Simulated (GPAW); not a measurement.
# TiO2 (P4_2/mnm) in GPAW: relaxation of cell and atoms with BP86+D3(BJ)

Aim: the relaxation of cell and atoms of TiO2 with BP86+D3(BJ).

Program: GPAW 26.7.0. These are calculated values, not measurements. Logs are shortened: lines on timing, memory, paths and dates and some standing lists are left out, and cuts for length are marked. The log counts tension as positive stress, the text compression.

## (1) The structure

It takes space group P4_2/mnm (No. 136, tetragonal). The conventional cell has a = 4.600 Å, b = 4.600 Å, c = 2.959 Å, α = 90.00°, β = 90.00°, γ = 90.00°. Ti (site symmetry mmm) is surrounded by 6 O at 1.95 to 1.98 Å. Around O (site symmetry m2m) lie 3 Ti at 1.95 to 1.98 Å.

The cell is a database's computed one.

## (2) Relaxation of cell and atoms, BP86+D3(BJ)

Contents of run.py:

```python
from ase.calculators.mixing import SumCalculator
from ase.filters import FrechetCellFilter
from ase.io import read, write
from ase.optimize import BFGS
from dftd3.ase import DFTD3
from gpaw import GPAW, PW, setup_paths

setup_paths.insert(0, '.')

atoms = read('TiO2.xyz')

calc = GPAW(mode=PW(800),
            xc='GGA_X_B88+GGA_C_P86',
            kpts={'size': (4, 4, 6), 'gamma': True},
            occupations={'name': 'fermi-dirac', 'width': 0.05},
            nbands=43,
            convergence={'density': 1e-05, 'energy': 1e-05},
            maxiter=150,
            txt='gpaw.txt')
atoms.calc = SumCalculator([calc, DFTD3(method='bp', damping='d3bj')])
opt = BFGS(FrechetCellFilter(atoms), trajectory='relax.traj', logfile='-')
done = opt.run(fmax=0.02, steps=60)
calc.write('gs.gpw')
write('result.traj', atoms)
print('Converged:', done)
print('Cell:', atoms.cell.cellpar().round(4))
print('Volume:', round(atoms.get_volume(), 4))
print(atoms.get_scaled_positions().round(5))
```

Contents of TiO2.xyz:

```xyz
6
Lattice="4.5998373239 0.0000000000 0.0000000000 0.0000000000 4.5998373239 0.0000000000 0.0000000000 0.0000000000 2.9592135600" Properties=species:S:1:pos:R:3 pbc="T T T"
Ti     0.0000000000      0.0000000000      1.4796067800
Ti     2.2999186620      2.2999186620      0.0000000000
O      1.3998285662      1.3998285662      1.4796067800
O      0.9000900958      3.6997472281      0.0000000000
O      3.6997472281      0.9000900958      0.0000000000
O      3.2000087577      3.2000087577      1.4796067800
```

Potentials or basis: PAW data sets generated in the run's folder for this functional, pw.

Run with:

```
gpaw-setup -f GGA_X_B88+GGA_C_P86 O Ti
OMP_NUM_THREADS=1 python run.py
```

gpaw.txt:

```text
__  _  _
 | _ |_)|_||  |
 |__||  | ||/\| - 26.7.0

Input parameters:
  mode=PW(ecut=800.0),
  convergence={'density': 1e-05, 'energy': 1e-05},
  kpts=MonkhorstPack(size=(4, 4, 6), gamma=True),
  maxiter=150,
  nbands=43,
  occupations=Occupations(name='fermi-dirac', width=0.05),
  xc=XC(name='GGA_X_B88+GGA_C_P86')

Diagonalizing LCAO Hamiltonian
Converting LCAO to pw mode
    .----------.
   /|          |
  / |          |
 *  |      O   |
 |  .O---------.
 Ti/  O Ti    /
 |/       O  /
 *----------*

Atoms  # Å, Bohr magnetons
|   | symbol |        x |        y |        z |    initial magnetic moments |
|---|--------|----------|----------|----------|-----------------------------|
| 0 |     Ti | 0.000000 | 0.000000 | 1.479607 | ( 0.0000,  0.0000,  0.0000) |
| 1 |     Ti | 2.299919 | 2.299919 | 0.000000 | ( 0.0000,  0.0000,  0.0000) |
| 2 |      O | 1.399829 | 1.399829 | 1.479607 | ( 0.0000,  0.0000,  0.0000) |
| 3 |      O | 0.900090 | 3.699747 | 0.000000 | ( 0.0000,  0.0000,  0.0000) |
| 4 |      O | 3.699747 | 0.900090 | 0.000000 | ( 0.0000,  0.0000,  0.0000) |
| 5 |      O | 3.200009 | 3.200009 | 1.479607 | ( 0.0000,  0.0000,  0.0000) |

Unit cell  # Å
| periodic |        x |        y |        z |  lengths |    angles |
|----------|----------|----------|----------|----------|-----------|
|      yes | 4.599837 | 0.000000 | 0.000000 | 4.599837 | 90.000000 |
|      yes | 0.000000 | 4.599837 | 0.000000 | 4.599837 | 90.000000 |
|      yes | 0.000000 | 0.000000 | 2.959214 | 2.959214 | 90.000000 |

Number of symmetries: 8
Symmetry operations  # r_c * U_cc + t_c -> r_c
|   | kind |            matrix            |
|---|------|------------------------------|
| 0 |  E   |  1, 0, 0,  0, 1, 0,  0, 0, 1 |
| 1 |  σ   |  1, 0, 0,  0, 1, 0,  0, 0,-1 |
| 2 |  σ   |  0, 1, 0,  1, 0, 0,  0, 0, 1 |
| 3 |  C2  |  0, 1, 0,  1, 0, 0,  0, 0,-1 |
| 4 |  σ   |  0,-1, 0, -1, 0, 0,  0, 0, 1 |
| 5 |  C2  |  0,-1, 0, -1, 0, 0,  0, 0,-1 |
| 6 |  C2  | -1, 0, 0,  0,-1, 0,  0, 0, 1 |
| 7 |  i   | -1, 0, 0,  0,-1, 0,  0, 0,-1 |

BZ-sampling:
  Number of BZ points: 96
  Number of IBZ points: 28

  Monkhorst-Pack size: [4, 4, 6]
  Monkhorst-Pack shift: [0.125, 0.125, 0.08333333333333333]

K-points  # in reciprocal-cell coordinates
|     |                                coordinates |     weight |
|-----|--------------------------------------------|------------|
|   0 | (  0.00000000,   0.00000000,   0.00000000) | 0.01041667 |
|   1 | (  0.00000000,   0.00000000,   0.16666667) | 0.02083333 |
|   2 | (  0.00000000,   0.00000000,   0.33333333) | 0.02083333 |
|   3 | (  0.00000000,   0.00000000,   0.50000000) | 0.01041667 |
|   4 | (  0.25000000,  -0.25000000,   0.00000000) | 0.02083333 |
|   5 | (  0.25000000,  -0.25000000,   0.16666667) | 0.04166667 |
|   6 | (  0.25000000,  -0.25000000,   0.33333333) | 0.04166667 |
|   7 | (  0.25000000,  -0.25000000,   0.50000000) | 0.02083333 |
|   8 | (  0.25000000,   0.00000000,   0.00000000) | 0.04166667 |
|   9 | (  0.25000000,   0.00000000,   0.16666667) | 0.08333333 |
| ... |                                            |            |
|  27 | (  0.50000000,   0.50000000,   0.50000000) | 0.01041667 |

Plane wave coefficients: 3249
Cutoff: 800.0 eV

Spin-components: 1 (collinear spins)
Bands:           43
Projectors:      32
Spin-degeneracy: 2
Datatype:        complex128

Parallelization:
  kpt:    1
  domain: 1
  band:   1

Density:
  Valence electrons: 48.0
  Components: 1
  Grid points: [32 32 20]
  Charge: 0.0  # |e|

Potential:
  Grid points: [32 32 20]

species:
  Ti:
    name:    Titanium
    Z:       22.0
    valence: 12
    core:    10
    charge:  0.0  # [|e|]
    compensation charges:
      type: gauss
      rc: 0.38  # [Å]
      lmax: 2
    cutoffs:
      filter: 2.23  # [Å]
      core: 1.02  # [Å]
    projectors
    | kind |    occ | energy [eV] | rcut [Å] |
    |------|--------|-------------|----------|
    |   3s |  2.000 |     -62.695 |    1.270 |
    |   4s |  2.000 |      -4.606 |    1.270 |
[... 821 lines left out ...]
Energy contributions:
  Kinetic:          65.299438
  Coulomb:         -74.115617
  Zero:              1.175580
  External:          0.000000
  Xc:              -44.180765
  Entropy:          -0.000000
  Spinorbit:         0.000000
  ----------------------------
  Free energy:     -51.821364
  Extrapolated:    -51.821364

dipole moment: (-14.770867, -14.770867, -26.000252)  # |e|*Ang

Fermi level: 6.560
Eigenvalues  # (at kpt = [0.000, 0.000, 0.000])
| band index |      eig [eV] | occ [0-2] |
|------------|---------------|-----------|
|          0 |       -51.154 |     2.000 |
|        ... |               |           |
|         16 |         1.815 |     2.000 |
|         17 |         3.065 |     2.000 |
|         18 |         3.065 |     2.000 |
|         19 |         3.647 |     2.000 |
|         20 |         4.943 |     2.000 |
|         21 |         5.185 |     2.000 |
[... 8 lines left out ...]
|         30 |        10.305 |     0.000 |
|         31 |        12.315 |     0.000 |
|        ... |               |           |
|         42 |        25.274 |     0.000 |

Gap: 1.868 eV
Transition (v -> c):
  (s=0, k=0, n=23, [0.00, 0.00, 0.00]) -> (s=0, k=0, n=24, [0.00, 0.00, 0.00])
No difference between direct/indirect transitions

Stress tensor  # eV/Ang^3
|         x |         y |         z |
|-----------|-----------|-----------|
| -0.052214 |  0.000002 |  0.000000 |
|  0.000002 | -0.052214 | -0.000000 |
|  0.000000 | -0.000000 | -0.056022 |

Forces  # eV/Ang
|        x |        y |        z |
|----------|----------|----------|
|  0.00000 |  0.00000 |  0.00000 |  # Ti   0
|  0.00000 |  0.00000 |  0.00000 |  # Ti   1
|  0.00625 |  0.00625 |  0.00000 |  # O    2
| -0.00650 |  0.00650 | -0.00000 |  # O    3
|  0.00650 | -0.00650 |  0.00000 |  # O    4
| -0.00625 | -0.00625 |  0.00000 |  # O    5

Interpolating wave functions to new cell

                 O
            O
       Ti   O
              Ti
                 O

Atoms  # Å, Bohr magnetons
|   | symbol |        x |        y |         z |    initial magnetic moments |
|---|--------|----------|----------|-----------|-----------------------------|
| 0 |     Ti | 0.000000 | 0.000000 |  1.472860 | ( 0.0000,  0.0000,  0.0000) |
| 1 |     Ti | 2.289225 | 2.289225 | -0.000000 | ( 0.0000,  0.0000,  0.0000) |
| 2 |      O | 1.389952 | 1.389952 |  1.472860 | ( 0.0000,  0.0000,  0.0000) |
| 3 |      O | 0.899260 | 3.679190 | -0.000000 | ( 0.0000,  0.0000,  0.0000) |
| 4 |      O | 3.679190 | 0.899260 | -0.000000 | ( 0.0000,  0.0000,  0.0000) |
| 5 |      O | 3.188498 | 3.188498 |  1.472860 | ( 0.0000,  0.0000,  0.0000) |

Unit cell  # Å
| periodic |         x |         y |         z |  lengths |    angles |
|----------|-----------|-----------|-----------|----------|-----------|
|      yes |  4.578450 | -0.000000 | -0.000000 | 4.578450 | 90.000000 |
|      yes | -0.000000 |  4.578450 | -0.000000 | 4.578450 | 90.000000 |
|      yes | -0.000000 |  0.000000 |  2.945720 | 2.945720 | 90.000001 |

Number of symmetries: 8
Symmetry operations  # r_c * U_cc + t_c -> r_c
|   | kind |            matrix            |
|---|------|------------------------------|
| 0 |  E   |  1, 0, 0,  0, 1, 0,  0, 0, 1 |
| 1 |  σ   |  1, 0, 0,  0, 1, 0,  0, 0,-1 |
| 2 |  σ   |  0, 1, 0,  1, 0, 0,  0, 0, 1 |
| 3 |  C2  |  0, 1, 0,  1, 0, 0,  0, 0,-1 |
| 4 |  σ   |  0,-1, 0, -1, 0, 0,  0, 0, 1 |
| 5 |  C2  |  0,-1, 0, -1, 0, 0,  0, 0,-1 |
| 6 |  C2  | -1, 0, 0,  0,-1, 0,  0, 0, 1 |
| 7 |  i   | -1, 0, 0,  0,-1, 0,  0, 0,-1 |

BZ-sampling:
  Number of BZ points: 96
  Number of IBZ points: 28

  Monkhorst-Pack size: [4, 4, 6]
  Monkhorst-Pack shift: [0.125, 0.125, 0.08333333333333333]

K-points  # in reciprocal-cell coordinates
|     |                                coordinates |     weight |
|-----|--------------------------------------------|------------|
|   0 | (  0.00000000,   0.00000000,   0.00000000) | 0.01041667 |
|   1 | (  0.00000000,   0.00000000,   0.16666667) | 0.02083333 |
|   2 | (  0.00000000,   0.00000000,   0.33333333) | 0.02083333 |
|   3 | (  0.00000000,   0.00000000,   0.50000000) | 0.01041667 |
|   4 | (  0.25000000,  -0.25000000,   0.00000000) | 0.02083333 |
|   5 | (  0.25000000,  -0.25000000,   0.16666667) | 0.04166667 |
|   6 | (  0.25000000,  -0.25000000,   0.33333333) | 0.04166667 |
|   7 | (  0.25000000,  -0.25000000,   0.50000000) | 0.02083333 |
|   8 | (  0.25000000,   0.00000000,   0.00000000) | 0.04166667 |
|   9 | (  0.25000000,   0.00000000,   0.16666667) | 0.08333333 |
| ... |                                            |            |
|  27 | (  0.50000000,   0.50000000,   0.50000000) | 0.01041667 |

Plane wave coefficients: 3195
Cutoff: 800.0 eV

Spin-components: 1 (collinear spins)
Bands:           43
Projectors:      32
Spin-degeneracy: 2
Datatype:        complex128

Parallelization:
  kpt:    1
  domain: 1
  band:   1

Density:
  Valence electrons: 48.0
  Components: 1
  Grid points: [30 30 20]
  Charge: 0.0  # |e|

Potential:
  Grid points: [30 30 20]

species:
  Ti:
    name:    Titanium
    Z:       22.0
    valence: 12
    core:    10
    charge:  0.0  # [|e|]
    compensation charges:
      type: gauss
      rc: 0.38  # [Å]
      lmax: 2
    cutoffs:
      filter: 2.23  # [Å]
      core: 1.02  # [Å]
    projectors
    | kind |    occ | energy [eV] | rcut [Å] |
    |------|--------|-------------|----------|
    |   3s |  2.000 |     -62.695 |    1.270 |
    |   4s |  2.000 |      -4.606 |    1.270 |
[... 95 lines left out ...]
Fermi level: 6.557
Eigenvalues  # (at kpt = [0.000, 0.000, 0.000])
| band index |      eig [eV] | occ [0-2] |
|------------|---------------|-----------|
|          0 |       -51.157 |     2.000 |
|        ... |               |           |
|         16 |         1.810 |     2.000 |
|         17 |         3.064 |     2.000 |
|         18 |         3.064 |     2.000 |
|         19 |         3.642 |     2.000 |
|         20 |         4.940 |     2.000 |
|         21 |         5.183 |     2.000 |
[... 8 lines left out ...]
|         30 |        10.300 |     0.000 |
|         31 |        12.312 |     0.000 |
|        ... |               |           |
|         42 |        25.269 |     0.000 |

Gap: 1.869 eV
Transition (v -> c):
  (s=0, k=0, n=23, [0.00, 0.00, 0.00]) -> (s=0, k=0, n=24, [0.00, 0.00, 0.00])
No difference between direct/indirect transitions

Stress tensor  # eV/Ang^3
|         x |         y |         z |
|-----------|-----------|-----------|
| -0.052020 | -0.000001 |  0.000000 |
| -0.000001 | -0.052020 | -0.000000 |
|  0.000000 | -0.000000 | -0.055163 |

Forces  # eV/Ang
|        x |        y |       z |
|----------|----------|---------|
|  0.00000 | -0.00000 | 0.00000 |  # Ti   0
|  0.00000 |  0.00000 | 0.00000 |  # Ti   1
|  0.00232 |  0.00232 | 0.00000 |  # O    2
| -0.00184 |  0.00184 | 0.00000 |  # O    3
|  0.00184 | -0.00184 | 0.00000 |  # O    4
| -0.00232 | -0.00232 | 0.00000 |  # O    5

# Writing to gs.gpw (mode='')
```

Wall time 4.6 min (1 thread of Arm Neoverse V1, shared host); peak memory 0.35 GiB.

What came out:

| Item | Value |
| --- | --- |
| Free energy | -55.0259 eV |
| Relaxed volume | 10.29 Å³/atom |
| Relaxed cell | a = 4.578 Å, b = 4.578 Å, c = 2.946 Å, α = 90.00°, β = 90.00°, γ = 90.00° |
| Space group after relaxing (to 0.05 Å) | P4_2/mnm (No. 136) |
| Energy gained by relaxing | 1.1 meV/atom |
| Ionic steps | 5 |
| Pressure after relaxing | -0.1 GPa |
| Largest force after relaxing | 0.003 eV/Å |
| Band gap on the k mesh | 1.87 eV, direct |
| Dispersion energy per atom | -0.534 eV |

Forces on the atoms (eV/Å):
```
Ti   0.000  0.000  0.000
Ti   0.000  0.000  0.000
O   -0.002 -0.002  0.000
O    0.002 -0.002  0.000
O   -0.002  0.002  0.000
O    0.002  0.002  0.000
```

The path:
```csv
step,energy change (eV),largest force (eV/Å),pressure (GPa),volume (Å³)
1,0.0000,0.0388,-3.22,62.61
2,-0.0010,0.0346,-2.89,62.52
3,-0.0066,0.0061,0.03,61.72
4,-0.0066,0.0034,-0.02,61.73
5,-0.0067,0.0032,-0.08,61.75
```

Final structure:
```cif
data_structure
_symmetry_space_group_name_H-M 'P 1'
_symmetry_Int_Tables_number 1
_cell_length_a 4.5785
_cell_length_b 4.5785
_cell_length_c 2.9457
_cell_angle_alpha 90.000
_cell_angle_beta 90.000
_cell_angle_gamma 90.000
_cell_volume 61.75
loop_
_atom_site_label
_atom_site_type_symbol
_atom_site_fract_x
_atom_site_fract_y
_atom_site_fract_z
_atom_site_occupancy
Ti1 Ti 0.00000 0.00000 0.50000 1
Ti2 Ti 0.50000 0.50000 0.00000 1
O1 O 0.30359 0.30359 0.50000 1
O2 O 0.19641 0.80359 0.00000 1
O3 O 0.80359 0.19641 0.00000 1
O4 O 0.69641 0.69641 0.50000 1
```

Levels at points of the mesh, in eV from the valence-band top:
| k point | band 21 | band 22 | band 23 | band 24 | band 25 | band 26 | band 27 | band 28 |
| --- | --- | --- | --- | --- | --- | --- | --- | --- |
| (0.00, 0.00, 0.00) | -0.72 | -0.47 | -0.47 | 0.00 | 1.87 | 2.14 | 2.41 | 2.52 |
| (0.00, 0.00, 0.50) | -2.44 | -2.44 | -1.44 | -1.44 | 3.02 | 3.02 | 3.23 | 3.23 |
| (0.50, 0.00, 0.00) | -1.68 | -1.68 | -0.76 | -0.76 | 2.54 | 2.54 | 3.07 | 3.07 |
| (0.50, 0.00, 0.50) | -2.07 | -2.07 | -1.07 | -1.07 | 1.92 | 1.92 | 3.25 | 3.25 |
| (0.50, 0.50, 0.00) | -1.33 | -1.33 | -1.11 | -1.11 | 1.90 | 1.90 | 2.55 | 2.55 |
| (0.50, 0.50, 0.50) | -1.34 | -1.34 | -0.68 | -0.68 | 2.63 | 2.63 | 3.23 | 3.23 |

Caveat: the k mesh is coarse; the real-space grid changes only in steps as the cell moves. A k mesh can miss the band edges.
